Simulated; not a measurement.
Method: DFT PBE, scalar-relativistic, plane waves, PAW. Settings: cutoff 420 eV, Γ-centred meshes spaced at most about 0.3 Å⁻¹, and about 0.25 Å⁻¹ or finer for metals (2π included), Gaussian smearing. No spin polarisation.

Each guess is relaxed in cell and atoms at zero pressure, on a coarse mesh first where it starts far from rest and then on a converged one. The steps can't lower the symmetry of the start, but it can rise. Energies are static (0 K, no zero-point motion).

This guess for Ti6O (collinear spin from parallel moments) isn't its lowest structure:

```
Ti O
1.0
     5.38959    0.00000    0.00000
    -2.69479    4.66752    0.00000
     0.00000    0.00000    3.69294
Ti O
6 1
Direct
  0.18817 0.81183 0.00000
  0.18817 0.37635 0.00000
  0.62365 0.81183 0.00000
  0.81183 0.18817 0.00000
  0.81183 0.62365 0.00000
  0.37635 0.18817 0.00000
  0.00000 0.00000 0.50000
```

Problem. What does it relax into?

Solution. P6/mmm at 13.3 Å³/atom → P6/mmm at 16.1 Å³/atom. Conventional cell: a = 6.980 Å, c = 2.670 Å. Around Ti lie 2 Ti at 2.48 Å, 4 Ti at 2.67–2.68 Å and 2 O at 2.82 Å; O is surrounded by 2 O at 2.67 Å and 12 Ti at 2.82 Å.

```
CELL_PARAMETERS angstrom
6.97968 0.00000 0.00000
-3.48984 6.04458 0.00000
0.00000 0.00000 2.66982
ATOMIC_POSITIONS crystal
Ti 0.20540 0.79460 0.00000
Ti 0.20540 0.41079 0.00000
Ti 0.58921 0.79460 0.00000
Ti 0.79460 0.20540 0.00000
Ti 0.79460 0.58921 0.00000
Ti 0.41079 0.20540 0.00000
O 0.00000 0.00000 0.50000
```

Problem. How far does this end lie above the lowest form of Ti6O relaxed in the same way, and what is that form?

Solution. It lies 1.39 eV/atom above the lowest of the 6 forms computed, a structure that the Crystallography Open Database (COD) lists. Space group P-31c (No. 163), trigonal, a = 5.115 Å, c = 9.488 Å. Ti is surrounded by 1 O at 2.09 Å and 12 Ti at 2.83–3.03 Å; O is surrounded by 6 Ti at 2.09 Å. That form has 15.4 Å³/atom and no gap on its mesh, nor has the guess's end. Counting Ti atoms around O (those within 1.25 times the shortest such distance or 1.15 times the sum of covalent radii, 1.27 where that leaves under three; the shortest distance is added where it exceeds 1.18 times the sum of covalent radii), the guess's end has O 12 from 2.8 Å and the lowest form has O 6. Another listed form, in P-31m, lies only 12 meV/atom higher, within the functional's error.

A magnetic state wasn't ruled out in cells without spin, among them P-31c. Some candidate types were left out of the draw beforehand, so a known form may be missing.

The guess ends in a high-energy arrangement that is a poor host for oxygen. Its Ti–O contacts of 2.82 Å are far too long for normal bonds, against 2.09 Å in the lowest form, so the overlap of O 2p with Ti 3d states and the electrostatic attraction are both weakened. The metal framework probably adds to the cost: some Ti–Ti contacts shrink to 2.48 Å, yet the volume per atom exceeds that of the P-31c form, which points to an open network with uneven metallic bonding rather than close packing.

The lowest form fits the known chemistry of titanium suboxides, in which oxygen occupies octahedral interstices of hexagonal close-packed titanium and leaves the metallic d-band largely intact. The nearby P-31m form probably differs mainly in how oxygen is ordered over such sites, which would explain the small energy difference. Since symmetry holds each O midway between its neighbours on the axis, the P6/mmm end may be a saddle point rather than a metastable phase.
